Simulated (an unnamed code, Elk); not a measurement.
SnTe: energy against volume and a worked fit

```cif
data_structure
_symmetry_space_group_name_H-M 'F-43m'
_symmetry_Int_Tables_number 216
_cell_length_a 7.2223
_cell_length_b 7.2223
_cell_length_c 7.2223
_cell_angle_alpha 90.000
_cell_angle_beta 90.000
_cell_angle_gamma 90.000
_cell_volume 376.73
loop_
_atom_site_label
_atom_site_type_symbol
_atom_site_symmetry_multiplicity
_atom_site_Wyckoff_symbol
_atom_site_fract_x
_atom_site_fract_y
_atom_site_fract_z
_atom_site_occupancy
Te1 Te 4 d 0.25000 0.25000 0.75000 1
Sn1 Sn 4 a 0.00000 0.00000 0.00000 1
```

Measurements of this composition are mostly on another form, of space group No. 225.

The cell was scaled at fixed shape and fractions and run with Elk, all-electron APW+lo, large basis; PBEsol, k mesh 7 × 7 × 7 on the cell of 2 atoms, fermi-dirac occupations of 0.05 eV, no spin polarisation, no spin-orbit coupling. Energies are those that the program minimises, any entropy of the smearing included.

```csv
V (Å³/atom),energy over the lowest row (meV/atom)
44.2653,0.00
45.2071,1.00
46.1489,5.02
47.0907,11.75
48.0325,?
48.9743,32.75
49.9161,46.40
```

**Question.** Fit the third-order Birch-Murnaghan form, give V0, B0 and B′, and predict the energy left open.

**Answer.** With y = (V0/V)^(2/3), E = E0 + (9 V0 B0/16) [(y - 1)³ B′ + (y - 1)² (6 - 4y)]. Least squares through the rows shown give V0 = 44.4486 Å³/atom, E0 = -0.05 meV, B0 = 26.35 GPa (1 eV/Å³ = 160.218 GPa) and B′ = 3.46, with a largest miss of 0.05 meV. At V = 48.0325 the form with these constants gives 21.11 meV; the run gave 21.16 meV an atom. Other set-ups at this level, from all their volumes (Å³/atom, GPa): unnamed code, all-electron LAPW, scalar-relativistic: V0 44.444, B0 26.54.

Wall time of the runs with 2 atoms in the input: PBEsol equation of state in the unnamed code, 97 s on one thread. They ran on Arm Neoverse V2. The times give a sense of scale. The hosts were shared, so the times are rough. The unnamed code was a development build.
